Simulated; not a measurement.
## Na: the effect of target pressure

The system is Na.

```
Na
1.0
    -2.14100    2.14100    2.14100
     2.14100   -2.14100    2.14100
     2.14100    2.14100   -2.14100
Na
1
Direct
  0.00000 0.00000 0.00000
```

Alike in all runs:

- Program: an electronic-structure code
- Task: relaxation of cell and atoms
- Functional: PBEsol
- Potentials or basis: built-in PAW
- Cutoff: 420 eV (not typed: the program's choice for these potentials)
- k mesh: 9 × 9 × 9
- Occupations: fermi-dirac, width 0.05 eV
- Spin: no spin polarisation

Each run relaxes the cell or the atoms first.

Task: One run gave: relaxed volume 25.83 Å³/atom. Which target pressure did it use?
A. 20 GPa
B. 10 GPa
C. 30 GPa
D. 5 GPa
E. 2 GPa

Result: D.

```csv
target pressure,relaxed volume (Å³/atom)
0 GPa,36.23
2 GPa,30.23
5 GPa,25.83
10 GPa,21.97
20 GPa,18.10
30 GPa,15.98
```

Caveats: the plane-wave basis is chosen anew once the cell has moved, so the energies of steps on either side of that aren't comparable; the PAW data sets come from PBE, with cores solved anew for the run's functional, which leaves a small shift of forces and pressure; the volume moved by over 15 % (some runs).

Timing: 6 timed runs behind this (PBEsol cell relaxation) took 2.1 to 3.7 s of wall time each (median 3 s), on 2 threads of Arm Neoverse V2. Launch command: `dft run input.yaml --threads 2 --pin off --max-ram 5632MiB --backend cpu --events-out ev --progress --plain --runs-dir out`. The hosts were shared, so the times are rough. The program was a development build.
